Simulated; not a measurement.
# PdPt: reference runs

Aim: a first look at PdPt with PBE, on the cell as given.

All numbers are computed with an electronic-structure code; they aren't measurements. Logs are shortened: lines on timing, memory, paths and dates and some standing lists are left out, and cuts for length are marked.

## (1) The cell of the first run

The cell holds a slab with vacuum, 6 atoms: a = 2.767 Å, b = 2.767 Å, c = 26.401 Å, α = 90.00°, β = 90.00°, γ = 120.00°.

## (2) Single point, PBE (the (0 0 1) slab of PdPt, cut from the database cell, not relaxed)

Contents of input.yaml:

```yaml
crystal:
  lattice:
    - [2.7668025956, 0.0, 0.0]
    - [-1.3834012978, 2.396121335, 0.0]
    - [0.0, 0.0, 26.4009171702]
  atoms:
    - { symbol: Pt, position: [0.3333333333, 0.6666666667, 0.2840810397] }
    - { symbol: Pd, position: [0.6666666667, 0.3333333333, 0.3704486238] }
    - { symbol: Pt, position: [0.0, 0.0, 0.4568162079] }
    - { symbol: Pd, position: [0.3333333333, 0.6666666667, 0.5431837921] }
    - { symbol: Pt, position: [0.6666666666, 0.3333333333, 0.6295513762] }
    - { symbol: Pd, position: [0.0, 0.0, 0.7159189603] }
hamiltonian:
  xc: pbe
  pseudopotentials: { kind: paw }
kpoints:
  mp_grid: { grid: [11, 11, 1] }
scf:
  occupations: { method: fermi_dirac, width: 0.05 }
output:
  forces: true
  eigenvalues: true
  write_density: true
  write_potential: true
  elf: true
  volumetric_format: npy
efield:
  axis: 3
  dipole_correction: true
  ramp_width: 0.04
```

Potentials or basis: built-in PAW.

The run is started by

```sh
$ dft run input.yaml --threads 4 --pin off --max-ram 11264MiB --backend cpu --events-out ev --progress --plain --runs-dir out
```

Log:

```text
Warning: RAYON_NUM_THREADS=4 ignored (pool sized by the plan → 4); use --threads N
Engine: dft, aarch64-unknown-linux-gnu
Pseudopotentials: kind: paw
Pseudopotential: Pt, paw, valence charge 18, recommended cutoff 420 eV (normal), Pt.paw
Pseudopotential: Pd, paw, valence charge 18, recommended cutoff 420 eV (normal), Pd.paw
Functional definition: PBE
  parameter kappa = 0.804
  parameter beta = 0.06672455060314922
  exchange = pbe_x(kappa = kappa, mu = beta*pi^2/3)
  correlation = pbe_c(beta = beta)
Crystal: 6 atoms, lattice volume = 175.027 Å³
Basis set: ecut = 420 eV, 3449 PW (Γ), exchange–correlation on 40×40×360 points (8 copies of the dense FFT grid, shifted against one another)
Bands: 65, of which v1, the nominal top of the filled ones, is band 54 counted from 1 (53 counted from 0)
Symmetry: 6 space group operations
Space group: P3m1 (ITA 156), of the structure as read, at distance tolerance 5.6e-5 Å
k-points: 16 of 121 (time reversal used)
Non-local potential: Pt, projectors of the file, l = 0: 3, l = 1: 2, l = 2: 2, l = 3: 1
Non-local potential: Pd, projectors of the file, l = 0: 2, l = 1: 2, l = 2: 2, l = 3: 1
PAW form: soft (Blöchl's): semilocal exchange-correlation on the pseudo side does not see the compensation charge
PAW one-centre angular grid: Pt, 590 points (default); XC on 64 Gauss nodes
PAW one-centre angular grid: Pd, 590 points (default); XC on 64 Gauss nodes
Initial density: superposition of atomic densities (neutral atoms: chi_scale 0, normalization atom), corrected by the library's trained network
Initial wavefunctions: pseudopotential atomic-orbital guess
Functional: x = pbe(κ = 0.804, μ = 0.2195149727645171), c = pbe(β = 0.06672455060314922)
SCF iter   1: F=—  HF=-58486.715971 eV  |F-HF|=—  |Δ(HF+E_count)|=         —  Δρ=1.90e-2  dr2=1.11e1  ethr=1.77e-3  p=0.011 e·Å  D=1.12e-2 V/Å  ΔV_dip=-0.30 eV  dr2_dipole=3.47e0  V_vac-E_F(+/−)=4.88/5.18 eV  ⟨swp⟩=8.1  Hψ=4409  notcnv=0  defer=6
efield: sawtooth ramp at fractional position 0.9800 (placed from the atoms, in the widest stretch of the axis that holds none; the zero of the levels goes with the place), width 0.0400; the density the first Hamiltonian is built on has a dipole p = 0.011 e·Å; the dipole correction subtracts the counter field D = 1.12e-2 V/Å, which shifts the + side's vacuum level by -0.30 eV against the − side's; the planar-averaged density in the ramp window peaks in size at 4.7e-5 e/Å³
preconditioner: auto → LDOS  [metal: Δε(μ)=0.011 eV  Ē_g=7.467 eV  σ=0.050 eV  W_gap=0.05  n_scr=20 (ndim 8)  ℏωp=21.7 eV  f_vac=0.447  D(μ)=14.30/eV (n_scr^D=170)  β→1.0]
SCF iter   2: F=—  HF=-58486.637195 eV  |F-HF|=—  |Δ(HF+E_count)|=   7.88e-2  Δρ=5.98e-3  dr2=6.04e-1  ethr=1.77e-3  p=0.016 e·Å  D=1.70e-2 V/Å  ΔV_dip=-0.45 eV  dr2_dipole=8.59e-3  V_vac-E_F(+/−)=5.12/5.57 eV  ⟨swp⟩=1.8  Hψ=1226  notcnv=0  defer=28
SCF iter   3: F=—  HF=-58486.634076 eV  |F-HF|=—  |Δ(HF+E_count)|=   3.12e-3  Δρ=2.46e-3  dr2=6.15e-2  ethr=5.59e-4  p=0.019 e·Å  D=2.00e-2 V/Å  ΔV_dip=-0.53 eV  dr2_dipole=4.20e-3  V_vac-E_F(+/−)=5.10/5.63 eV  ⟨swp⟩=2.0  Hψ=1053  notcnv=0  defer=46
SCF iter   4: F=—  HF=-58486.632599 eV  |F-HF|=—  |Δ(HF+E_count)|=   1.48e-3  Δρ=2.07e-3  dr2=2.21e-2  ethr=5.70e-5  p=0.018 e·Å  D=1.86e-2 V/Å  ΔV_dip=-0.49 eV  dr2_dipole=2.28e-4  V_vac-E_F(+/−)=5.20/5.69 eV  ⟨swp⟩=2.2  Hψ=1517  notcnv=0  defer=51
SCF iter   5: F=—  HF=-58486.630831 eV  |F-HF|=—  |Δ(HF+E_count)|=   1.77e-3  Δρ=3.55e-4  dr2=1.58e-3  ethr=2.05e-5  p=0.018 e·Å  D=1.89e-2 V/Å  ΔV_dip=-0.50 eV  dr2_dipole=5.17e-4  V_vac-E_F(+/−)=5.18/5.68 eV  ⟨swp⟩=2.1  Hψ=1480  notcnv=0  defer=51
SCF iter   6: F=—  HF=-58486.630728 eV  |F-HF|=—  |Δ(HF+E_count)|=   1.03e-4  Δρ=1.75e-4  dr2=1.44e-4  ethr=1.46e-6  p=0.018 e·Å  D=1.89e-2 V/Å  ΔV_dip=-0.50 eV  dr2_dipole=6.60e-7  V_vac-E_F(+/−)=5.18/5.68 eV  ⟨swp⟩=1.8  Hψ=1409  notcnv=0  defer=51
SCF iter   7: F=—  HF=-58486.630744 eV  |F-HF|=—  |Δ(HF+E_count)|=   1.60e-5  Δρ=1.07e-4  dr2=4.70e-5  ethr=1.33e-7  p=0.018 e·Å  D=1.88e-2 V/Å  ΔV_dip=-0.50 eV  dr2_dipole=7.29e-7  V_vac-E_F(+/−)=5.19/5.68 eV  ⟨swp⟩=1.9  Hψ=1335  notcnv=0  defer=51
SCF iter   8: F=—  HF=-58486.630711 eV  |F-HF|=—  |Δ(HF+E_count)|=   3.35e-5  Δρ=5.81e-5  dr2=1.90e-5  ethr=4.35e-8  p=0.018 e·Å  D=1.88e-2 V/Å  ΔV_dip=-0.50 eV  dr2_dipole=2.30e-7  V_vac-E_F(+/−)=5.19/5.68 eV  ⟨swp⟩=1.2  Hψ=1072  notcnv=0  defer=51
SCF iter   9: F=—  HF=-58486.630711 eV  |F-HF|=—  |Δ(HF+E_count)|=   2.86e-7  Δρ=2.11e-5  dr2=2.25e-6  ethr=1.76e-8  p=0.018 e·Å  D=1.88e-2 V/Å  ΔV_dip=-0.50 eV  dr2_dipole=7.91e-8  V_vac-E_F(+/−)=5.19/5.68 eV  ⟨swp⟩=1.3  Hψ=1103  notcnv=0  defer=51
SCF iter  10: F=—  HF=-58486.630711 eV  |F-HF|=—  |Δ(HF+E_count)|=   2.54e-7  Δρ=7.26e-6  dr2=1.54e-7  ethr=2.08e-9  p=0.018 e·Å  D=1.88e-2 V/Å  ΔV_dip=-0.50 eV  dr2_dipole=5.12e-9  V_vac-E_F(+/−)=5.19/5.68 eV  ⟨swp⟩=1.9  Hψ=1187  notcnv=0  defer=51
SCF iter  11: F=-58486.630711 eV  HF=-58486.630711 eV  |F-HF|=3.22e-8  |Δ(HF+E_count)|=   8.17e-8  Δρ=2.49e-6  dr2=4.65e-8  ethr=9.26e-11  p=0.018 e·Å  D=1.88e-2 V/Å  ΔV_dip=-0.50 eV  dr2_dipole=2.22e-9  V_vac-E_F(+/−)=5.19/5.68 eV  ⟨swp⟩=19.6  Hψ=8782  notcnv=0
SCF 1 converged in 11 iterations: F = -58486.630711 eV  dr2 = 4.65e-8
WARN: The output density's exchange-correlation potential varies sharply where the density is thin. Do not read a vacuum level from v_tot or v_xc, or from such a field of the output density. On a cell that repeats whose density bears no net charge and no dipole along the vacuum's axis use v_es (v_loc + v_h of the components); under efield.dipole_correction with no amplitude use v_es + v_field, which holds any external_charges[].barrier, or the levels of the report's work_function block, which leave it out; under a non-zero efield.amplitude the vacuum is tilted and has no level; on a cell that repeats and bears such a dipole with no correction it is tilted too, and efield.dipole_correction with no amplitude gives each side of its ramp a level where efield: is served; in a cell that repeats whose density bears a net charge (total_charge, or a fill off its count) it is curved and has none; of a slab under crystal.periodic whose density bears no net charge use v_es, which has a level on each side, short of where the two are joined; of another it falls or rises all the way out and has none; of a slab beside external_charges read slab_vacuum_level instead, which it has where they leave it neutral. The grid or the basis barely resolves most such structure, and the values can differ between equally converged runs; as a rule a tighter scf.convergence.dr2_threshold does not remove it. Where the density itself ripples (under the LDA too) a higher basis.ecutwfc lessens it. The files hold the spikes' plane waves up to the density's cutoff. Files: v_tot_of_output_density and the like, and their columns of v_z.tsv (output.write_potential); v_xc_of_output_density and the like, and their columns of v_comp_z.tsv (output.write_potential_components). Measured: with its Gaussian average of σ = 0.25 Å subtracted twice, the exchange-correlation potential is over 0.1 eV at 2 of the grid points where the equally averaged density (valence and model cores) is under 1e-3 e/Å³, and 0.143 eV at the most among them, at an averaged density of 1.3e-8 e/Å³. The input density's (outcome.potential() and, of a run that writes arrays, v_tot and v_xc) is over 0.1 eV, so measured, at 15 points of its own thin density, 0.134 eV at the most. See output.write_potential in the manual, Limitations
SCF converged after 11 iterations
Free energy (F): -58486.630711 eV
Harris-Foulkes:  -58486.630711 eV  (|F-HF|=3.22e-8)
Internal energy: -58486.510253 eV  (E = F + TS)
E sigma→0 (E₀):  -58486.570482 eV
Entropy (-TS):   -0.120458 eV (-20.076 meV/atom)
Fermi energy:    8.358369 eV
Dipole field:    D = 0.018746 V/Å  (p = 0.018132 e·Å, saw-weighted, corrected)
Work function:   Φ+ = 5.1874 eV   Φ− = 5.6823 eV
Levels:          The Fermi level and band energies are counted from a zero that moves with the ramp; work functions are not
--- Per-component energies (eV) ---
  E_band       = -2199.091437
  E_kinetic    = 3450.822733
  E_local      = -175837.511193  (includes V_loc(G=0)·N_el)
  E_nonlocal   = 1252.018733
  E_hartree    = 86165.370647
  E_xc         = -1289.321005
  E_vxc        = -1540.500934  (∫ρ·V_xc dr)
  E_paw        = -39613.139697  (= ΣΔE_a)
  E_vpaw       = -1854.621489  (= ΣTr[D̂ρ^β])
  E_aug_tail   = 0.001238  (compensation charges beyond the density's cutoff)
  E_efield     = 0.000170  (sawtooth field / dipole correction)
  E_vefield    = 0.000340  (∫n·V_field dr)
  E_ewald      = 67385.248122
  E_smearing   = -0.120458  (= −TS)
  E_closure    = -0.000000  (closes the sum)
  Σ components = -58486.630711   (vs F -58486.630711, Δ=0.00e0)
--- Forces (eV/Å), atoms counted from 1 ---
  atom   1  Pt    -0.00000000     0.00000000    -0.24912339
  atom   2  Pd     0.00000000     0.00000000     0.15079911
  atom   3  Pt     0.00000000    -0.00000000     0.01583404
  atom   4  Pd    -0.00000000     0.00000000    -0.02707024
  atom   5  Pt    -0.00000000    -0.00000000    -0.14125002
  atom   6  Pd     0.00000000    -0.00000000     0.25083346
  max |Σ_I F_I| component: 2.30e-5 eV/Å
--- Band table (eV; the first three rows and the last of 16) ---
  k-point 0: bands = ["-89.9779", "-89.9141", "-89.5213", "-75.8277", "-75.7918", "-75.4279", "-44.1531", "-44.0728", "-44.0339", "-44.0339", "-43.9820", "-43.9820", "-43.6802", "-43.6802", "-43.4829", "-41.6099", "-41.5705", "-41.3711", "-41.3711", "-41.3378", "-41.3378", "-41.0764", "-41.0764", "-41.0183", "-0.2849", "0.2145", "0.8627", "2.4324", "2.6695", "3.0618", "4.9300", "4.9364", "4.9364", "5.0592", "5.0851", "5.0851", "5.2494", "5.4098", "5.4098", "5.4683", "5.4683", "5.6753", "5.6753", "5.7868", "5.9450", "5.9450", "6.9647", "6.9647", "6.9844", "7.0363", "7.0363", "7.2987", "7.2987", "7.7157", "7.7157", "8.1515", "8.1515", "8.3515", "8.3515", "8.7505", "9.2300", "13.4433", "13.9044", "14.9672", "15.7309"]
  k-point 1: bands = ["-89.9761", "-89.9123", "-89.5195", "-75.8250", "-75.7892", "-75.4252", "-44.1490", "-44.0688", "-44.0636", "-44.0412", "-44.0119", "-43.9893", "-43.7100", "-43.6875", "-43.4790", "-41.6071", "-41.5680", "-41.3948", "-41.3770", "-41.3614", "-41.3436", "-41.1001", "-41.0822", "-41.0154", "0.0076", "0.5066", "1.1622", "2.6454", "2.8871", "3.2734", "4.6858", "4.7326", "4.9022", "5.1038", "5.1337", "5.2070", "5.2858", "5.2964", "5.4130", "5.5773", "5.5894", "5.6228", "5.6682", "5.8200", "5.8894", "6.0951", "6.3356", "6.7549", "6.7725", "7.0322", "7.0561", "7.3032", "7.3089", "7.4514", "7.7205", "7.8108", "8.1565", "8.3612", "8.5481", "9.6995", "10.3515", "13.6606", "14.1017", "15.1782", "15.8168"]
  k-point 2: bands = ["-89.9712", "-89.9074", "-89.5145", "-75.8178", "-75.7820", "-75.4179", "-44.1433", "-44.1379", "-44.0915", "-44.0607", "-44.0579", "-44.0089", "-43.7893", "-43.7070", "-43.4683", "-41.5997", "-41.5612", "-41.4580", "-41.4245", "-41.3926", "-41.3592", "-41.1637", "-41.0978", "-41.0076", "0.8035", "1.2775", "1.9338", "3.1311", "3.3847", "3.6904", "4.2031", "4.4166", "4.5101", "4.7866", "4.8895", "5.1351", "5.3196", "5.4329", "5.5913", "5.6595", "5.7334", "5.8318", "5.9367", "5.9629", "6.1114", "6.2179", "6.3579", "6.4563", "6.6195", "6.7136", "6.8992", "7.0355", "7.3318", "7.3928", "7.7176", "8.1599", "8.3225", "8.3868", "9.5104", "10.9515", "12.0004", "14.2993", "14.6681", "15.8036", "16.1487"]
  k-point 15: bands = ["-89.9524", "-89.8886", "-89.4956", "-75.7900", "-75.7542", "-75.3899", "-44.3263", "-44.2746", "-44.2555", "-44.2038", "-44.0954", "-44.0158", "-43.9720", "-43.9014", "-43.4272", "-41.6041", "-41.5719", "-41.5704", "-41.5476", "-41.5348", "-41.5141", "-41.3105", "-41.2537", "-40.9776", "3.2657", "3.4690", "3.6254", "3.7064", "3.8533", "3.9785", "4.0549", "4.1847", "4.3112", "4.3438", "4.6920", "4.7476", "5.0886", "5.2786", "5.4445", "5.6767", "5.8253", "5.9310", "6.2976", "6.3744", "6.6309", "6.8356", "7.0372", "7.1488", "7.8134", "7.8616", "8.0275", "8.1105", "8.2702", "8.3095", "12.9188", "13.1383", "13.5872", "14.0146", "14.3135", "14.6953", "15.2706", "15.6380", "16.1605", "16.4399", "16.7025"]
```

Wall time 8.3 s (4 threads of Arm Neoverse V1, shared host); peak memory 0.6 GiB.

Results:

```yaml
Free_energy: -58486.6307 eV
Largest_force: 0.251 eV/Å
Band_gap_on_the_k_mesh: none (metal or under the smearing width)
Work_function_of_the_upper_face: 5.19 eV
Work_function_of_the_lower_face: 5.68 eV
Dipole_across_the_slab: 0.018 e·Å
```

Forces on the atoms (eV/Å):
```
Pt   0.000  0.000 -0.249
Pd   0.000  0.000  0.151
Pt   0.000  0.000  0.016
Pd   0.000  0.000 -0.027
Pt   0.000  0.000 -0.141
Pd   0.000  0.000  0.251
```

Levels at points of the mesh, in eV from the Fermi level:
| k point | band 52 | band 53 | band 54 | band 55 | band 56 | band 57 |
| --- | --- | --- | --- | --- | --- | --- |
| (0.00, 0.00, 0.00) | -1.06 | -1.06 | -0.64 | -0.64 | -0.21 | -0.21 |

Spin-orbit coupling is left out, which matters for the levels of Pt.
